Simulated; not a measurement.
Take a crystal in which K has been replaced by Li on all its sites, with the cell rescaled by a rough guess (in some cases also distorted within its space group) and nothing relaxed:

```cif
data_structure
_symmetry_space_group_name_H-M 'P 1'
_symmetry_Int_Tables_number 1
_cell_length_a 5.6953
_cell_length_b 5.6953
_cell_length_c 5.6953
_cell_angle_alpha 133.252
_cell_angle_beta 133.252
_cell_angle_gamma 68.259
_cell_volume 96.27
loop_
_atom_site_label
_atom_site_type_symbol
_atom_site_fract_x
_atom_site_fract_y
_atom_site_fract_z
_atom_site_occupancy
Li1 Li 0.75000 0.25000 0.50000 1
Li2 Li 0.25000 0.75000 0.50000 1
Li3 Li 0.50000 0.50000 0.00000 1
Hg1 Hg 0.00000 0.00000 0.00000 1
```

Theory: DFT PBEsol, scalar-relativistic, plane waves, PAW.

Cutoff 420 eV; k points 14×14×14 on the computed 4-atom cell (Γ-centred); Gaussian smearing, width 0.10 eV; no spin polarisation.

(1) Will this cell want to expand or contract, and how hard?

(2) Is it a metal on this mesh?

(3) What is its energy against the elements in their standard states?

Spin-orbit coupling is left out, which matters for the bands of heavy elements.

Results:

(1) The pressure is -4.6 GPa (positive in compression), so the cell would contract.

(2) Yes, a band crosses the Fermi level.

(3) -0.158 eV/atom at this unrelaxed geometry, with the elements in the same functional.

Run times: 3 timed runs behind this needed 2.1 to 54 s of wall time each, on 1 to 4 threads (processor not recorded). Of these: PBEsol single point, 54 s on one thread. Launch command of the longest: `dft run input.yaml --threads 1 --pin off --max-ram 1331MiB --backend cpu --events-out ev --progress --plain --runs-dir out`. The program was a development build.
